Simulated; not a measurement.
# InP: energy along a strain

InP, F-43m, a = 5.861 Å (as given, not relaxed at this level: -1.2 GPa). The program: LDA, PAW, 420 eV, Γ-centred 10×10×10 mesh on 2 atoms, Gaussian smearing 0.05 eV; no spin polarisation. Cell vectors (Å): 0.000 2.930 2.930; 2.930 0.000 2.930; 2.930 2.930 0.000. The cell is strained by x per cent times the pattern (0 0 0 0 0 1) in the order xx yy zz yz xz xy (engineering shears), with fractional coordinates held. y is the free energy over the start, V0 = 25.167 Å³/atom. Symmetry makes y even in x.

```tsv
x (%)	y (meV/atom)
-2.00	?
-1.00	0.53
0.00	0.00
0.50	0.13
1.50	1.20
1.75	1.63
```

**Question.** Fit y = c2 x² + c4 x⁴ to the other rows, get the stiffness along the pattern, and predict the missing energy.

**Answer.** Least squares on the rows shown. y = 0.5308 x² + 0.0006067 x⁴. The clamped-ion stiffness p·C·p = 2 × 5.308 eV × 160.2 / 25.167 Å³ = 68 GPa, which is C66 in these axes (C44 of the cubic crystal) (second derivative at the start, which stands under stress). At x = -2.00 the fit asked for gives 2.13 meV/atom. The run gave 2.14 meV/atom, so the fit is 0.01 meV/atom too low, a small miss on the scale of the series.

The energy is almost purely harmonic over this range, and the predicted point confirms that the quadratic term carries the curve. The quartic contribution is no larger than about the last printed digit in any fitted row, so neither its size nor its sign should be read as a measure of anharmonicity.

The stiffness of 68 GPa lies well above the measured C44 of InP, chiefly because the sublattices cannot shift against each other. In zinc blende, an xy shear with fixed fractional coordinates lengthens two of the four bonds around each atom and shortens the other two. The crystal therefore resists through stiff bond stretching as well as bond bending. A relative displacement of the In and P sublattices along z, which the symmetry of the sheared cell allows, would relieve much of the stretching and leave mainly the softer angular distortion. The value is thus the bare electronic response to the shear, not the constant that governs slow deformation or long-wavelength transverse sound.

Time and hardware: 6 of the runs behind this (LDA single point; inputs of 2 atoms) needed 1.6 to 5.6 s of wall time each (median 5.2 s), on one thread (processor not recorded). The program was a development build.
